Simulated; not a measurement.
# CdS (Fm-3m): a series of runs

The runs below take CdS through single point, equation of state, with PBEsol.

Program: an electronic-structure code. These are calculated values, not measurements. Logs are shortened: lines on timing, memory, paths and dates and some standing lists are left out, and cuts for length are marked.

## 1. The structure

Symmetry: Fm-3m, No. 225, cubic system. Conventional cell: a = 5.506 Å, b = 5.506 Å, c = 5.506 Å, α = 90.00°, β = 90.00°, γ = 90.00°. Cd (site symmetry m-3m) has 6 S at 2.75 Å as nearest neighbours. Around S (site symmetry m-3m) lie 6 Cd at 2.75 Å.

Measurements of this composition are mostly on another form, of space group No. 186.

## 2. Single point, PBEsol, 19.62 Å³/atom (volume scaled by 0.94)

File input.yaml:

```yaml
crystal:
  lattice:
    - [0.0, 2.6970395763, 2.6970395763]
    - [2.6970395763, 0.0, 2.6970395763]
    - [2.6970395763, 2.6970395763, 0.0]
  atoms:
    - { symbol: Cd, position: [0.0, 0.0, 0.0] }
    - { symbol: S, position: [0.5, 0.5, 0.5] }
kpoints:
  mp_grid: { grid: [8, 8, 8] }
scf:
  occupations: { method: fermi_dirac, width: 0.05 }
hamiltonian:
  xc: pbesol
  pseudopotentials: { kind: all_electron, lapw: { basis_error: 0.001 } }
output:
  forces: true
  stress: true
  eigenvalues: true
```

Potentials or basis: all-electron LAPW, scalar-relativistic.

The run is started by

```bash
$ dft run input.yaml --threads 1 --pin off --max-ram 3072MiB --backend cpu --events-out ev --progress --plain --runs-dir out
```

Standard output:

```text
Warning: RAYON_NUM_THREADS=1 ignored (pool sized by the plan → 1); use --threads N
LAPW: plane waves up to 7.491 Å⁻¹, error target 1.0e-3 eV per atom; small_component_spin mean_spin; S in spheres of 1.179 Å, 14 of its electrons in bands, Dirac shells []; Cd in spheres of 1.518 Å, 20 of its electrons in bands, Dirac shells [] (how accurate: hamiltonian.pseudopotentials.lapw.basis_error, Limitations)
Engine: dft, x86_64-unknown-linux-gnu
Pseudopotentials: kind: all_electron
Pseudopotential: Cd, LAPW, valence charge 20, lapw/all_electron/scalar/gaussian/Cd, Koelling and Harmon's equation, gaussian nucleus
Pseudopotential: S, LAPW, valence charge 14, lapw/all_electron/scalar/gaussian/S, Koelling and Harmon's equation, gaussian nucleus
Functional definition: PBEsol
  exchange = pbesol_x
  correlation = pbesol_c
Crystal: 2 atoms, lattice volume = 39.237 Å³
Basis set: ecut = 213.8125940868249 eV, 283 PW (Γ), exchange–correlation at level 2
Bands: 21, of which v1, the nominal top of the filled ones, is band 17 counted from 1 (16 counted from 0)
Symmetry: 48 space group operations
Space group: Fm-3m (ITA 225), of the structure as read, at distance tolerance 3.4e-5 Å
k-points: 29 of 512
Non-local potential: Cd, projectors of the file, none
Non-local potential: S, projectors of the file, none
Initial density: superposition of atomic densities (chi_scale 0.1, normalization cell, long waves kept (reshape's long-wave potential 0.00 eV rms))
Initial wavefunctions: plane waves of lowest kinetic energy (no species holds an atomic orbital)
Functional: x = pbesol(κ = 0.804, μ = 0.12345679012345678), c = pbesol(β = 0.046)
iter 1 solved again at ethr=3.41e-3 eV; its pass at ethr=1.00e-1 eV (dr2=1.16e0 eV) is discarded
SCF iter   1: F=—  HF=-163012.216660 eV  |F-HF|=—  |Δ(HF+E_count)|=         —  Δρ=3.94e-2  dr2=1.16e0  ethr=3.41e-3  ⟨swp⟩=2.0  Hψ=4060  notcnv=0
preconditioner: auto → none  [insulator: Δε(μ)=1.011 eV  Ē_g=12.078 eV  σ=0.050 eV  W_gap=1.00  n_scr=14 (ndim 8)  ℏωp=25.2 eV  f_vac=0.003  D(μ)=0.00/eV (n_scr^D=0)  ε∞_Penn≈5.3]
iter 2 solved again at ethr=6.17e-5 eV; its pass at ethr=3.41e-3 eV (dr2=2.10e-2 eV) is discarded
SCF iter   2: F=—  HF=-163011.744803 eV  |F-HF|=—  |Δ(HF+E_count)|=   4.72e-1  Δρ=8.48e-3  dr2=2.10e-2  ethr=6.17e-5  ⟨swp⟩=2.0  Hψ=3240  notcnv=0
SCF iter   3: F=—  HF=-163011.689693 eV  |F-HF|=—  |Δ(HF+E_count)|=   5.51e-2  Δρ=4.73e-3  dr2=1.03e-2  ethr=6.17e-5  ⟨swp⟩=2.9  Hψ=1934  notcnv=0
SCF iter   4: F=—  HF=-163011.687199 eV  |F-HF|=—  |Δ(HF+E_count)|=         —  Δρ=1.18e-3  dr2=5.47e-4  ethr=3.03e-5  ⟨swp⟩=2.0  Hψ=1770  notcnv=0
the basis was enlarged: its passes take 575.4 KiB over the memory plan, 1 of 1 planned eigensolver slots
SCF iter   5: F=—  HF=-163011.686938 eV  |F-HF|=—  |Δ(HF+E_count)|=   2.62e-4  Δρ=2.16e-4  dr2=8.95e-6  ethr=1.61e-6  ⟨swp⟩=2.0  Hψ=1770  notcnv=0
SCF iter   6: F=—  HF=-163011.686944 eV  |F-HF|=—  |Δ(HF+E_count)|=   5.91e-6  Δρ=3.71e-5  dr2=5.54e-7  ethr=2.63e-8  ⟨swp⟩=2.0  Hψ=1771  notcnv=0
SCF iter   7: F=-163011.686944 eV  HF=-163011.686944 eV  |F-HF|=7.04e-9  |Δ(HF+E_count)|=   2.63e-7  Δρ=3.93e-6  dr2=1.01e-8  ethr=1.63e-9  ⟨swp⟩=2.0  Hψ=1770  notcnv=0
SCF 1 converged in 7 iterations: F = -163011.686944 eV  dr2 = 1.01e-8
SCF converged after 7 iterations
Free energy (F): -163011.686944 eV
Harris-Foulkes:  -163011.686944 eV  (|F-HF|=7.04e-9)
Internal energy: -163011.685128 eV  (E = F + TS)
E sigma→0 (E₀):  -163011.686036 eV
Entropy (-TS):   -0.001816 eV (-0.908 meV/atom)
Fermi energy:    11.518657 eV
--- Per-component energies (eV) ---
  E_band       = -1611.383003
  E_kinetic    = 170280.903862
  E_xc         = -4819.410963
  E_electrostatic = -328473.178027  (all electrons and nuclei)
  E_smearing   = -0.001816  (= −TS)
  E_closure    = 0.000000  (closes the sum)
  E_atoms      = -163005.034092  (free atoms, spherical and without spin; not in F)
  Σ components = -163011.686944   (vs F -163011.686944, Δ=0.00e0)
  Basis errors (estimates in eV, not in F): energy 3.6e-4 per atom: plane waves 3.2e-4 (1.8e-4 summed), levels above the bands 2.3e-77, relativity 9.9e-9, radial functions 3.9e-5, core shells 3.6e-8; eigenvalues (radial functions only) 2.3e-6; not estimated: angular momenta, meshes, grids; target (lapw.basis_error) 1.0e-3; muffin-tin radii S 1.179 Å, Cd 1.518 Å
--- Forces (eV/Å), atoms counted from 1 ---
  atom   1  Cd    -0.00000000     0.00000000     0.00000000
  atom   2  S      0.00000000    -0.00000000    -0.00000000
  max |Σ_I F_I| component: 7.17e-30 eV/Å
--- Stress (GPa, compression-positive) ---
        0.160365       0.000000       0.000000
        0.000000       0.160365       0.000000
        0.000000       0.000000       0.160365
  P = ⅓ Tr σ = 0.1604 GPa (1.604 kbar)
--- Band table (eV; the first three rows and the last of 29) ---
  k-point 0: bands = ["-192.8650", "-137.9198", "-137.9198", "-137.9198", "-90.1459", "-51.2513", "-51.2513", "-51.2513", "-1.7507", "3.6798", "3.6798", "3.6835", "3.6835", "3.6835", "10.5081", "10.5081", "10.5081", "12.3668", "20.4660", "20.4660", "20.4660"]
  k-point 1: bands = ["-192.8650", "-137.9198", "-137.9198", "-137.9198", "-90.1459", "-51.2516", "-51.2514", "-51.2514", "-1.6041", "3.6248", "3.6248", "3.6642", "3.7170", "3.7170", "9.3363", "10.6228", "10.6228", "13.5184", "19.2285", "20.1784", "20.1784"]
  k-point 2: bands = ["-192.8650", "-137.9198", "-137.9198", "-137.9198", "-90.1459", "-51.2524", "-51.2515", "-51.2515", "-1.2080", "3.4962", "3.4962", "3.5913", "3.8003", "3.8003", "7.7871", "10.9131", "10.9131", "14.7429", "18.1619", "18.7480", "18.7480"]
  k-point 28: bands = ["-192.8650", "-137.9198", "-137.9198", "-137.9198", "-90.1458", "-51.2527", "-51.2527", "-51.2522", "-0.5768", "3.5099", "3.6738", "3.6738", "3.9983", "4.5572", "7.8963", "7.8963", "8.3010", "14.8759", "18.0598", "18.9120", "18.9120"]
```

Wall time 3.2 s (1 thread of Intel Xeon 6975P-C (Granite Rapids), shared host); peak memory 0.32 GiB.

What came out:

```
Free energy            : -163011.6869 eV
Pressure               : 0.2 GPa
Band gap on the k mesh : 0.13 eV, indirect (least direct gap 1.86 eV)
```

## 3. Single point, PBEsol, 20.04 Å³/atom (volume scaled by 0.96)

Edit input.yaml of step 2 so:

```diff
@@ -2,5 +2,5 @@
   lattice:
-    - [0.0, 2.6970395763, 2.6970395763]
-    - [2.6970395763, 0.0, 2.6970395763]
-    - [2.6970395763, 2.6970395763, 0.0]
+    - [0.0, 2.7160334386, 2.7160334386]
+    - [2.7160334386, 0.0, 2.7160334386]
+    - [2.7160334386, 2.7160334386, 0.0]
   atoms:
```

Potentials or basis: all-electron LAPW, scalar-relativistic.

The run is started by

```bash
$ dft run input.yaml --threads 1 --pin off --max-ram 3072MiB --backend cpu --events-out ev --progress --plain --runs-dir out
```

It took 3 s on 1 thread of Intel Xeon 6975P-C (Granite Rapids), shared host; peak memory 0.31 GiB.

It converged, with:

- Free energy: -163011.6832 eV
- Pressure: -1.5 GPa
- Band gap on the k mesh: 0.14 eV, indirect (least direct gap 1.71 eV)

## 4. Single point, PBEsol, 20.45 Å³/atom (volume scaled by 0.98)

Edit input.yaml of step 3 so:

```diff
@@ -2,5 +2,5 @@
   lattice:
-    - [0.0, 2.7160334386, 2.7160334386]
-    - [2.7160334386, 0.0, 2.7160334386]
-    - [2.7160334386, 2.7160334386, 0.0]
+    - [0.0, 2.7347652956, 2.7347652956]
+    - [2.7347652956, 0.0, 2.7347652956]
+    - [2.7347652956, 2.7347652956, 0.0]
   atoms:
```

The run is started by

```bash
$ dft run input.yaml --threads 1 --pin off --max-ram 3072MiB --backend cpu --events-out ev --progress --plain --runs-dir out
```

Wall time 3.1 s (1 thread of Intel Xeon 6975P-C (Granite Rapids), shared host); peak memory 0.32 GiB.

The run converged. Its results:

| Item | Value |
| --- | --- |
| Free energy | -163011.6712 eV |
| Pressure | -3.0 GPa |
| Band gap on the k mesh | 0.14 eV, indirect (least direct gap 1.57 eV) |

## 5. Single point, PBEsol, 20.87 Å³/atom

Edit input.yaml of step 4 so:

```diff
@@ -2,5 +2,5 @@
   lattice:
-    - [0.0, 2.7347652956, 2.7347652956]
-    - [2.7347652956, 0.0, 2.7347652956]
-    - [2.7347652956, 2.7347652956, 0.0]
+    - [0.0, 2.753244, 2.753244]
+    - [2.753244, 0.0, 2.753244]
+    - [2.753244, 2.753244, 0.0]
   atoms:
```

The run is started by

```bash
$ dft run input.yaml --threads 1 --pin off --max-ram 3072MiB --backend cpu --events-out ev --progress --plain --runs-dir out
```

It took 3.4 s on 1 thread of Intel Xeon 6975P-C (Granite Rapids), shared host; peak memory 0.31 GiB.

Results (log left out):

```
Free energy            : -163011.6518 eV
Pressure               : -4.4 GPa
Band gap on the k mesh : 0.14 eV, indirect (least direct gap 1.44 eV)
```

## 6. Single point, PBEsol, 21.29 Å³/atom (volume scaled by 1.02)

Edit input.yaml of step 5 so:

```diff
@@ -2,5 +2,5 @@
   lattice:
-    - [0.0, 2.753244, 2.753244]
-    - [2.753244, 0.0, 2.753244]
-    - [2.753244, 2.753244, 0.0]
+    - [0.0, 2.7714779354, 2.7714779354]
+    - [2.7714779354, 0.0, 2.7714779354]
+    - [2.7714779354, 2.7714779354, 0.0]
   atoms:
```

Potentials or basis: all-electron LAPW, scalar-relativistic.

The run is started by

```bash
$ dft run input.yaml --threads 1 --pin off --max-ram 3072MiB --backend cpu --events-out ev --progress --plain --runs-dir out
```

It took 3.2 s on 1 thread of Intel Xeon 6975P-C (Granite Rapids), shared host; peak memory 0.31 GiB.

It converged, with:

| Item | Value |
| --- | --- |
| Free energy | -163011.6259 eV |
| Pressure | -5.6 GPa |
| Band gap on the k mesh | 0.15 eV, indirect (least direct gap 1.32 eV) |

## 7. Single point, PBEsol, 21.71 Å³/atom (volume scaled by 1.04)

Edit input.yaml of step 6 so:

```diff
@@ -2,5 +2,5 @@
   lattice:
-    - [0.0, 2.7714779354, 2.7714779354]
-    - [2.7714779354, 0.0, 2.7714779354]
-    - [2.7714779354, 2.7714779354, 0.0]
+    - [0.0, 2.7894750496, 2.7894750496]
+    - [2.7894750496, 0.0, 2.7894750496]
+    - [2.7894750496, 2.7894750496, 0.0]
   atoms:
```

The run is started by

```bash
$ dft run input.yaml --threads 1 --pin off --max-ram 3072MiB --backend cpu --events-out ev --progress --plain --runs-dir out
```

Wall time 3.1 s (1 thread of Intel Xeon 6975P-C (Granite Rapids), shared host); peak memory 0.31 GiB.

It converged, with:

| Item | Value |
| --- | --- |
| Free energy | -163011.5942 eV |
| Pressure | -6.6 GPa |
| Band gap on the k mesh | 0.14 eV, indirect (least direct gap 1.20 eV) |

## 8. Single point, PBEsol, 22.12 Å³/atom (volume scaled by 1.06)

Edit input.yaml of step 7 so:

```diff
@@ -2,5 +2,5 @@
   lattice:
-    - [0.0, 2.7894750496, 2.7894750496]
-    - [2.7894750496, 0.0, 2.7894750496]
-    - [2.7894750496, 2.7894750496, 0.0]
+    - [0.0, 2.8072428857, 2.8072428857]
+    - [2.8072428857, 0.0, 2.8072428857]
+    - [2.8072428857, 2.8072428857, 0.0]
   atoms:
```

The run is started by

```bash
$ dft run input.yaml --threads 1 --pin off --max-ram 3072MiB --backend cpu --events-out ev --progress --plain --runs-dir out
```

Run time: 3 s. Hardware: 1 thread of Intel Xeon 6975P-C (Granite Rapids), shared host; peak memory 0.31 GiB.

It converged, with:

```yaml
Free_energy: -163011.5574 eV
Pressure: -7.5 GPa
Band_gap_on_the_k_mesh: 0.14 eV, indirect (least direct gap 1.09 eV)
```

## 9. Equation of state, PBEsol

Potentials or basis: all-electron LAPW, scalar-relativistic.

This step only gathers the single runs of the series.

What came out:

| Property | Result |
| --- | --- |
| Equilibrium volume | 19.65 Å³/atom (rough: see the caveat) |
| Bulk modulus | 84 GPa (rough) |

Energy against volume, from the lowest point:
| volume (Å³/atom) | energy (meV/atom) |
| --- | --- |
| 19.618 | 0.00 |
| 20.036 | 1.85 |
| 20.453 | 7.86 |
| 20.871 | 17.56 |
| 21.288 | 30.53 |
| 21.705 | 46.37 |
| 22.123 | 64.76 |

Caveat: the minimum lies near or beyond the end of the volumes run.
